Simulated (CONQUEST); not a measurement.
Runs of CONQUEST 1.3 on WO2. Symmetry: P4_2/mnm, No. 136, tetragonal system. The conventional cell has a = 4.860 Å, b = 4.860 Å, c = 2.770 Å, α = 90.00°, β = 90.00°, γ = 90.00°. W (site symmetry mmm) has 6 O at 1.95 to 2.06 Å as nearest neighbours. Around O (site symmetry m2m) lie 3 W at 1.95 to 2.06 Å. 

```tsv
task	level	potentials or basis	spin	cell	k mesh	smearing	mesh quality	gap on the mesh (eV)	pressure (GPa)	moment (μB)	largest force (eV/Å)
single point	B86bPBE	PseudoDojo NC PBE, DZP, grid cutoff 120 Ha	off	atoms moved at random, drawn with an rms of 0.05 Å	6 × 4 × 4	fermi-dirac 0.1 eV	coarse	none	28.5	-	4.15
density of states	LDA	PseudoDojo NC LDA, DZP, grid cutoff 100 Ha	off	atoms moved at random, drawn with an rms of 0.15 Å	6 × 4 × 4	methfessel-paxton of order 1 0.05 eV	coarse	none	-	-	-
band structure	LDA	PseudoDojo NC LDA, DZP, grid cutoff 150 Ha	collinear, antiferromagnetic start	as given	7 × 4 × 4	fermi-dirac 0.05 eV	not flagged	-	-	0.00	-
single point	LDA	PseudoDojo NC LDA, DZP, grid cutoff 150 Ha	collinear, antiferromagnetic start	as given	7 × 4 × 4	fermi-dirac 0.05 eV	not flagged	none	(a)	0.00	3.55
```

Fill in the values left out.

(a) 11.7.

Caveats: some runs use coarse meshes; the basis of atomic orbitals isn't converged, which shifts pressures, moduli and gaps; the potentials were made for another functional, which shifts forces and pressure (some runs); spin-orbit coupling is left out, which moves the levels of the heavy elements (some runs); forces of over 1 eV/Å show positions far from the minimum, so gaps and moduli don't describe the material at rest (some runs).

A k mesh can miss the band edges, and the runs leave out spin-orbit coupling on W.

A gap of «none» marks a metal or a gap under the smearing width.

Runs at the PBE level aren't shown here.

Time and hardware: 4 timed runs behind this took 15 s to 2.3 min of wall time each, on one thread of AMD EPYC 9R45 (Zen 5) or Intel Xeon 6975P-C (Granite Rapids). For example: LDA band structure, 15 s; B86bPBE single point, 1.9 min; LDA single point, 2.3 min. Launch command of the longest: `Conquest`. This isn't a like-for-like benchmark. The hosts were shared with other jobs, which can slow a run.
